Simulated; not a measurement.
**CaCd under strains and displacements**

The calculation used DFT PBE, scalar-relativistic, plane waves, PAW.

Plane waves to 420 eV, a k mesh through Γ of 12×12×12 on the computed 2-atom cell and Gaussian smearing (0.10 eV); no spin polarisation.

Reference cell:

```xyz
2
Lattice="3.8093 0.0000 0.0000 0.0000 3.8093 0.0000 0.0000 0.0000 3.8093" Properties=species:S:1:pos:R:3 pbc="T T T"
Ca    0.0000    0.0000    0.0000
Cd    1.9046    1.9046    1.9046
```

Each variant moves atoms of this cell by the vectors given, if any (Å), and then applies a symmetric strain (tensor components, Cartesian axes). The reference cell isn't relaxed at this level. Energies are per atom at zero smearing, counted from the lowest variant. Pressure is positive in compression.

1. strain (xx yy zz yz xz xy, %) -3.95 -3.95 -3.95 0.00 0.00 0.00
2. strain (xx yy zz yz xz xy, %) -1.38 -1.38 -1.38 0.00 0.00 0.00
3. strain (xx yy zz yz xz xy, %) 1.07 1.07 1.07 0.00 0.00 0.00

| result | ΔE (meV/atom) | P (GPa) |
| --- | --- | --- |
| A | 0.0 | -0.03 |
| B | 15.5 | 2.64 |
| C | 71.4 | 6.56 |

(1) Which variant gave which result?

Results:

(1) A is 3, B is 2, C is 1. The pressure falls as the cell grows: from the smallest volume to the largest the variants are 1, 2, 3.

Time and hardware: 3 timed runs behind this (PBE single point; inputs of 2 atoms) took 2 to 2.7 s of wall time each, on one thread (processor not recorded). Launch command: `dft run input.yaml --threads 1 --pin off --max-ram 1331MiB --backend cpu --events-out ev --progress --plain --runs-dir out`. The program was a development build.
